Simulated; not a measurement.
**MgZnO2 (P3m1): zone-centre phonons and dielectric response**

Perturbation theory with PBEsol on the PBEsol cell, ground state and force constants on a 9×9×4 mesh. (Simulation; spin polarisation is off.)

Space group P3m1 (No. 156), trigonal; conventional cell a = 3.265 Å, c = 5.125 Å, 11.83 Å³ an atom. Around Mg lie 4 O at 1.96–1.99 Å; around Zn lie 4 O at 1.98 Å; around O lie 3 Zn at 1.98 Å and 1 Mg at 1.99 Å; around O lie 3 Mg at 1.96 Å and 1 Zn at 1.98 Å.

```
Mg Zn O
1.0
     3.26509    0.00000    0.00000
    -1.63255    2.82765    0.00000
     0.00000    0.00000    5.12498
Mg Zn O
1 1 2
Direct
  0.33333 0.66667 0.49612
  0.66667 0.33333 0.00286
  0.33333 0.66667 0.88465
  0.66667 0.33333 0.38838
```

Optical modes without the longitudinal term:
```json
{"ω (cm⁻¹)": "128", "degeneracy": "2", "IR intensity, summed over the level ((D/Å)²/amu)": "0.04"}
{"ω (cm⁻¹)": "314", "degeneracy": "1", "IR intensity, summed over the level ((D/Å)²/amu)": "1.94"}
{"ω (cm⁻¹)": "392", "degeneracy": "2", "IR intensity, summed over the level ((D/Å)²/amu)": "17.95"}
{"ω (cm⁻¹)": "436", "degeneracy": "1", "IR intensity, summed over the level ((D/Å)²/amu)": "14.60"}
{"ω (cm⁻¹)": "524", "degeneracy": "1", "IR intensity, summed over the level ((D/Å)²/amu)": "0.02"}
{"ω (cm⁻¹)": "532", "degeneracy": "2", "IR intensity, summed over the level ((D/Å)²/amu)": "13.33"}
```

All optical modes at Γ are real, from 128 to 532 cm⁻¹ without the longitudinal term; this says nothing of other wave vectors. With the long-range field the highest mode reaches 643 cm⁻¹. By the program's warning the force constants, and with them frequencies and ε⁰, aren't converged on this mesh. Of the real levels 6 are infrared active, the strongest at 392 cm⁻¹.

The clamped-ion dielectric constant comes out as 3.86 along x and y, 3.81 along z. With the ions relaxed, ε⁰ is 7.6 along x and y, 8.2 along z. Born charges, averaged over directions: Mg +1.88, Zn +2.03, O -2.06 to -1.85 e.

For comparison, on the r2SCAN cell the mean ε∞ is 3.43 with r2SCAN (ground state on 9×9×4; least gap 2.31 eV), 3.75 with PBE (ground state on 9×9×4; least gap 1.82 eV).

Time and hardware: 8 timed runs behind this needed 7.2 s to 3.9 min of wall time each (median 26 s), on 2 threads of Arm Neoverse V2. For example: PBE band structure (4 atoms), 7.2 s; PBE relaxation (4 atoms), 13 s; r2SCAN single point (4 atoms), 14 s; PBEsol relaxation (4 atoms), 21 s; r2SCAN relaxation (4 atoms), 32 s; PBEsol phonon run, 2.2 min. Launch command: `dft run input.yaml --threads 2 --pin off --max-ram 2211MiB --backend cpu --events-out ev --progress --plain --runs-dir out`. This isn't a like-for-like benchmark. The hosts were shared with other jobs. The program was a development build.
